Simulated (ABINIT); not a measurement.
# InTe (Fm-3m) in ABINIT: notebook, part 2 of 2

ABINIT 10.8.3 (patched build). The steps go on from the part before.

### 4 Equation of state, AM05

run.abi

```
# Datasets: one volume each
ndtset 7
getwfk -1
scalecart1 3*0.9795861087
scalecart2 3*0.9864848297
scalecart3 3*0.9932883884
scalecart4 3*1.0000000000
scalecart5 3*1.0066227096
scalecart6 3*1.0131594038
scalecart7 3*1.0196128224

# Pseudopotentials
pp_dirpath "./"
pseudos "Te.GGA_PBE-JTH.xml, In.GGA_PBE-JTH.xml"

# Structure
acell 4.3557777721 4.3557777721 4.3557777721 Angstrom
rprim
     0.0000000000     0.7071067812     0.7071067812
     0.7071067812     0.0000000000     0.7071067812
     0.7071067812     0.7071067812     0.0000000000
ntypat 2
znucl 52 49
natom 2
typat 1 2
xred
     0.5000000000     0.5000000000     0.5000000000
     0.0000000000     0.0000000000     0.0000000000

# Plane-wave basis
ecut 17.0
pawecutdg 34.0

# k points
kptopt 1
ngkpt 8 8 8
nshiftk 1
shiftk 0.0 0.0 0.0

# Exchange and correlation
ixc -120135

# Bands and occupations
nband 14
occopt 3
tsmear 0.05 eV

# SCF cycle
nstep 100
tolvrs 1.0e-9

# Output
iomode 3
prtwf 1
prtden 0
prteig 0
prtebands 0
```

Potentials or basis: JTH PAW PBE v2.0.

Started as:

```
abinit run.abi > log 2>&1
```

run.abo:

```text
.Version 10.8.3 of ABINIT
 DATASET    1 : space group Fm -3 m (#225); Bravais cF (face-center cubic)
================================================================================
 Values of the parameters that define the memory need for DATASET  1.
     intxc =       0    ionmov =       0      iscf =      17    lmnmax =      18
     lnmax =       6     mgfft =      30  mpssoang =       3    mqgrid =    3001
     natom =       2  nloc_mem =       2    nspden =       1   nspinor =       1
    nsppol =       1      nsym =      48    n1xccc =       1    ntypat =       2
    occopt =       3   xclevel =       2
       mpw =        1254          nfft =       27000          nkpt =          29
 PAW method is used; the additional fine FFT grid is defined by:
   mgfftf=        45    nfftf =     91125
================================================================================
================================================================================
[... 71 lines left out ...]
 DATASET    7 : space group Fm -3 m (#225); Bravais cF (face-center cubic)
================================================================================
 Values of the parameters that define the memory need for DATASET  7.
     intxc =       0    ionmov =       0      iscf =      17    lmnmax =      18
     lnmax =       6     mgfft =      32  mpssoang =       3    mqgrid =    3001
     natom =       2  nloc_mem =       2    nspden =       1   nspinor =       1
    nsppol =       1      nsym =      48    n1xccc =       1    ntypat =       2
    occopt =       3   xclevel =       2
       mpw =        1424          nfft =       32768          nkpt =          29
 PAW method is used; the additional fine FFT grid is defined by:
   mgfftf=        48    nfftf =    110592
================================================================================
================================================================================

--------------------------------------------------------------------------------
------------- Echo of variables that govern the present computation ------------
--------------------------------------------------------------------------------
 -outvars: echo values of preprocessed input variables --------
            acell      8.2312270546E+00  8.2312270546E+00  8.2312270546E+00 Bohr
              amu      1.27600000E+02  1.14820000E+02
             ecut      1.70000000E+01 Hartree
           getwfk          -1
              ixc     -120135
           jdtset        1    2    3    4    5    6    7
         kptrlatt        8    0    0      0    8    0      0    0    8
          kptrlen1     6.45055654E+01
          kptrlen2     6.49598450E+01
          kptrlen3     6.54078580E+01
          kptrlen4     6.58498164E+01
          kptrlen5     6.62859206E+01
          kptrlen6     6.67163608E+01
          kptrlen7     6.71413172E+01
            natom           2
            nband          14
           ndtset           7
            ngfft1         30      30      30
            ngfft2         32      32      32
            ngfft3         32      32      32
            ngfft4         32      32      32
            ngfft5         32      32      32
            ngfft6         32      32      32
            ngfft7         32      32      32
          ngfftdg1         45      45      45
          ngfftdg2         45      45      45
          ngfftdg3         45      45      45
          ngfftdg4         45      45      45
          ngfftdg5         45      45      45
          ngfftdg6         45      45      45
          ngfftdg7         48      48      48
             nkpt          29
[... 47 lines left out ...]
           xangst7     3.1404074930E+00  3.1404074930E+00  3.1404074930E+00
                       0.0000000000E+00  0.0000000000E+00  0.0000000000E+00
            xcart1     5.7015403436E+00  5.7015403436E+00  5.7015403436E+00
                       0.0000000000E+00  0.0000000000E+00  0.0000000000E+00
            xcart2     5.7416933590E+00  5.7416933590E+00  5.7416933590E+00
                       0.0000000000E+00  0.0000000000E+00  0.0000000000E+00
            xcart3     5.7812924959E+00  5.7812924959E+00  5.7812924959E+00
                       0.0000000000E+00  0.0000000000E+00  0.0000000000E+00
            xcart4     5.8203564679E+00  5.8203564679E+00  5.8203564679E+00
                       0.0000000000E+00  0.0000000000E+00  0.0000000000E+00
            xcart5     5.8589029985E+00  5.8589029985E+00  5.8589029985E+00
                       0.0000000000E+00  0.0000000000E+00  0.0000000000E+00
            xcart6     5.8969488889E+00  5.8969488889E+00  5.8969488889E+00
                       0.0000000000E+00  0.0000000000E+00  0.0000000000E+00
            xcart7     5.9345100856E+00  5.9345100856E+00  5.9345100856E+00
                       0.0000000000E+00  0.0000000000E+00  0.0000000000E+00
             xred      5.0000000000E-01  5.0000000000E-01  5.0000000000E-01
                       0.0000000000E+00  0.0000000000E+00  0.0000000000E+00
            znucl       52.00000   49.00000

================================================================================

 chkinp: Checking input parameters for consistency, jdtset=   1.

 chkinp: Checking input parameters for consistency, jdtset=   2.
[... 36 lines left out ...]
 getcut: wavevector=  0.0000  0.0000  0.0000  ngfft=  45  45  45
         ecut(hartree)=     34.000   => boxcut(ratio)=   2.07893

--- Pseudopotential description ------------------------------------------------
- pspini: atom type   1  psp file is ./Te.GGA_PBE-JTH.xml
 Pseudopotential format is: paw10
 basis_size (lnmax)=  4 (lmn_size=  8), orbitals=   0   0   1   1
 Spheres core radius: rc_sph= 2.31107438
 Shapefunction is SIN type: shapef(r)=[sin(pi*r/rshp)/(pi*r/rshp)]**2
 Radius for shape functions =  2.10488624
 Compensation charge density is not taken into account in XC energy/potential

- pspini: atom type   2  psp file is ./In.GGA_PBE-JTH.xml
 Pseudopotential format is: paw10
 basis_size (lnmax)=  6 (lmn_size= 18), orbitals=   0   0   1   1   2   2
 Spheres core radius: rc_sph= 2.50644782
 Shapefunction is BESSEL type: shapef(r,l)=aa(1,l)*jl(q(1,l)*r)+aa(2,l)*jl(q(2,l)*r)
 Radius for shape functions =  1.40569481
 Compensation charge density is not taken into account in XC energy/potential

   2.58042277E+03                                ecore*ucvol(ha*bohr**3)
--------------------------------------------------------------------------------

================================================================================

--- !BeginCycle
iteration_state: {dtset: 1, }
solver: {iscf: 17, nstep: 100, nline: 4, wfoptalg: 10, }
tolerances: {tolvrs: 1.00E-09, }
...
[... 1209 lines left out ...]
-Cartesian components of stress tensor (GPa)         [Pressure= -2.6188E+00 GPa]
- sigma(1 1)=  2.61881256E+00  sigma(3 2)=  0.00000000E+00
- sigma(2 2)=  2.61881256E+00  sigma(3 1)=  0.00000000E+00
- sigma(3 3)=  2.61881256E+00  sigma(2 1)=  0.00000000E+00

== END DATASET(S) ==============================================================
================================================================================

 -outvars: echo values of variables after computation  --------
            acell      8.2312270546E+00  8.2312270546E+00  8.2312270546E+00 Bohr
           etotal1    -6.6371277757E+01
           etotal2    -6.6372160405E+01
           etotal3    -6.6372691720E+01
           etotal4    -6.6372954964E+01
           etotal5    -6.6372959006E+01
           etotal6    -6.6372721789E+01
           etotal7    -6.6372264597E+01
            fcart1    -0.0000000000E+00 -0.0000000000E+00 -0.0000000000E+00
                      -0.0000000000E+00 -0.0000000000E+00 -0.0000000000E+00
            fcart2    -0.0000000000E+00 -0.0000000000E+00 -0.0000000000E+00
                      -0.0000000000E+00 -0.0000000000E+00 -0.0000000000E+00
            fcart3    -0.0000000000E+00 -0.0000000000E+00 -0.0000000000E+00
                      -0.0000000000E+00 -0.0000000000E+00 -0.0000000000E+00
            fcart4    -0.0000000000E+00 -0.0000000000E+00 -0.0000000000E+00
                      -0.0000000000E+00 -0.0000000000E+00 -0.0000000000E+00
            fcart5    -0.0000000000E+00 -0.0000000000E+00 -0.0000000000E+00
                      -0.0000000000E+00 -0.0000000000E+00 -0.0000000000E+00
[... 38 lines left out ...]
                       0.0000000000E+00  0.0000000000E+00  0.0000000000E+00
           xangst1     3.0171252148E+00  3.0171252148E+00  3.0171252148E+00
                       0.0000000000E+00  0.0000000000E+00  0.0000000000E+00
           xangst2     3.0383732755E+00  3.0383732755E+00  3.0383732755E+00
                       0.0000000000E+00  0.0000000000E+00  0.0000000000E+00
           xangst3     3.0593282363E+00  3.0593282363E+00  3.0593282363E+00
                       0.0000000000E+00  0.0000000000E+00  0.0000000000E+00
           xangst4     3.0800000001E+00  3.0800000001E+00  3.0800000001E+00
                       0.0000000000E+00  0.0000000000E+00  0.0000000000E+00
           xangst5     3.1003979456E+00  3.1003979456E+00  3.1003979456E+00
                       0.0000000000E+00  0.0000000000E+00  0.0000000000E+00
           xangst6     3.1205309638E+00  3.1205309638E+00  3.1205309638E+00
                       0.0000000000E+00  0.0000000000E+00  0.0000000000E+00
           xangst7     3.1404074930E+00  3.1404074930E+00  3.1404074930E+00
                       0.0000000000E+00  0.0000000000E+00  0.0000000000E+00
             xred      5.0000000000E-01  5.0000000000E-01  5.0000000000E-01
                       0.0000000000E+00  0.0000000000E+00  0.0000000000E+00
 Calculation completed.
```

Hardware: 1 thread of Arm Neoverse V2, shared host.

What came out:

| Quantity | Value |
| --- | --- |
| Equilibrium volume | 29.50 Å³/atom |
| Bulk modulus | 47 GPa |
| Pressure derivative of the bulk modulus | 4.1 (rough: it moves with the points fitted) |

Energy against volume, from the lowest point:
| volume (Å³/atom) | energy (meV/atom) |
| --- | --- |
| 27.465 | 22.87 |
| 28.049 | 10.87 |
| 28.634 | 3.64 |
| 29.218 | 0.05 |
| 29.802 | 0.00 |
| 30.387 | 3.23 |
| 30.971 | 9.45 |

Caveat: the cutoff is too short for stress, so the log's stress isn't used; pressures at fixed basis lie under the slope of the energies; the PAW data sets were made with another functional, which shifts forces and pressure a little. Zero-point motion and thermal expansion aren't in these numbers.

### 5 Equation of state, RPBE

run.abi, as its differences from that of step 4:

```diff
@@ -16,7 +16,7 @@
 # Structure
-acell 4.3557777721 4.3557777721 4.3557777721 Angstrom
+acell 3*1.0
 rprim
-     0.0000000000     0.7071067812     0.7071067812
-     0.7071067812     0.0000000000     0.7071067812
-     0.7071067812     0.7071067812     0.0000000000
+     0.0000000000     5.8203564638     5.8203564638
+     5.8203564638     0.0000000000     5.8203564638
+     5.8203564638     5.8203564638     0.0000000000
 ntypat 2
@@ -30,3 +30,3 @@
 # Plane-wave basis
-ecut 17.0
+ecut 462.593566 eV
 pawecutdg 34.0
@@ -40,3 +40,3 @@
 # Exchange and correlation
-ixc -120135
+ixc 15
 
@@ -45,3 +45,3 @@
 occopt 3
-tsmear 0.05 eV
+tsmear 0.00183747
```

Started as:

```
abinit run.abi > log 2>&1
```

It converged, with:

| Item | Value |
| --- | --- |
| Equilibrium volume | 32.19 Å³/atom (rough: see the caveat) |
| Bulk modulus | 39 GPa (rough) |

Energy against volume, from the lowest point:
```
volume (Å³/atom)  energy (meV/atom)
          27.465             104.86
          28.049              75.94
          28.634              52.57
          29.218              33.47
          29.802              18.54
          30.387               7.51
          30.971               0.00
```

Caveat: the cutoff is too short for stress, so the log's stress isn't used; pressures at fixed basis lie under the slope of the energies; the minimum lies near or beyond the end of the volumes run; the PAW data sets were made with another functional, which shifts forces and pressure a little. The run has no spin-orbit coupling, so splittings on Te are missing.
